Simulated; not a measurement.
Bands of ZnPt3

```
Zn Pt
1.0
     3.89300    0.00000    0.00000
     0.00000    3.89300    0.00000
     0.00000    0.00000    3.89300
Zn Pt
1 3
Cartesian
  0.0000 0.0000 0.0000
  0.0000 1.9465 1.9465
  1.9465 0.0000 1.9465
  1.9465 1.9465 0.0000
```

Atom numbers follow the list: Zn1, Pt2, Pt3, Pt4.

The geometry is COD entry 1522607, unchecked; take it as a test cell.

No spin–orbit coupling, which matters for the heavy atoms here.

Computed with an electronic-structure code, DFT, PBE, all-electron LAPW, scalar-relativistic.

The runs use a Γ-centred 9×9×9 k mesh, Fermi–Dirac smearing of 0.03 eV, basis error target 1 meV/atom, no spin polarisation.

Points in fractions of the reciprocal vectors of this cell: Γ (0, 0, 0), X (0, 0.5, 0), M (0.5, 0.5, 0), R (0.5, 0.5, 0.5). The path joins them by straight lines in the order Γ–X–M–Γ–R–X–R–M; legs that retrace an earlier one aren't tabulated. Energies are in eV from the Fermi level.

Task: Is there a gap?

Result: none: bands cross the Fermi level, a metal.

Task: List the levels between -8 and 6 eV at the symmetry points.

Result: 
Γ: -7.40 (×2), -7.16 (×3), -7.08, -5.19 (×3), -4.52 (×2), -1.80 (×3), -0.68 (×2), 0.30, 0.78 (×3), 1.20 (×3)
X: -7.55, -7.50, -6.94, -6.90, -6.72 (×2), -6.21, -5.68, -5.28, -4.57 (×2), -3.30, -3.28 (×2), -2.86, -2.36, -2.24, -1.92 (×2), -1.72, -0.59, 0.79, 5.15
M: -7.01, -6.73, -6.73 (×2), -6.52, -5.91 (×2), -5.90, -4.74, -4.49, -4.47, -4.21 (×2), -3.12 (×2), -2.37 (×2), -2.36, -1.54, -1.33, -1.30, 0.11, 2.02 (×2)
R: -7.49 (×3), -7.33, -6.62 (×2), -5.54 (×3), -3.70 (×3), -1.93 (×3), -1.26 (×2), -1.12 (×3), -0.23, 0.32 (×3), 4.39, 5.11 (×3)

The run behind this (4 atoms in its input) needed 54 s of wall time on one thread (processor not recorded). Launch command: `dft run input.yaml --threads 1 --pin off --max-ram 3072MiB --backend cpu --events-out ev --progress --plain --runs-dir out`. The program was a development build.
